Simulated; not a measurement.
P: the effect of functional

Crystal: P.

```
P
1.0
     1.64774   -5.46504    0.00000
     1.64774    5.46504    0.00000
     0.00000    0.00000    4.54364
P
4
Direct
  0.90414 0.09586 0.58882
  0.09586 0.90414 0.41118
  0.59586 0.40414 0.08882
  0.40414 0.59586 0.91118
```

Alike in all runs:

```yaml
Program: an electronic-structure code
Task: band structure
Potentials_or_basis: all-electron LAPW, scalar-relativistic
Basis_error_allowed: 0.002 eV/atom
k_mesh: 8 × 8 × 6
Occupations: fermi-dirac, width 0.05 eV
Spin: no spin polarisation
```

```tsv
functional	cutoff	gap on the mesh (eV)	pressure (GPa)	largest force (eV/Å)
PBEsol	222 eV (chosen from the basis error)	0.01	-0.6	0.29
LDA	223 eV (chosen from the basis error)	0.02	-2.0	0.20
r2SCAN	221 eV (chosen from the basis error)	?	?	?
```

Task: What does the run with functional r2SCAN give?

Result: gap on the mesh 0.24 eV; pressure 0.7 GPa; largest force 0.09 eV/Å.

Runs at the PBE level aren't shown here.

Wall-clock times with 4 atoms in the input: r2SCAN band structure, 22 s; LDA band structure, 22 s; PBEsol band structure, 24 s. They ran on 2 threads of Arm Neoverse V2. This isn't a like-for-like benchmark. The hosts were shared with other jobs. The program was a development build.
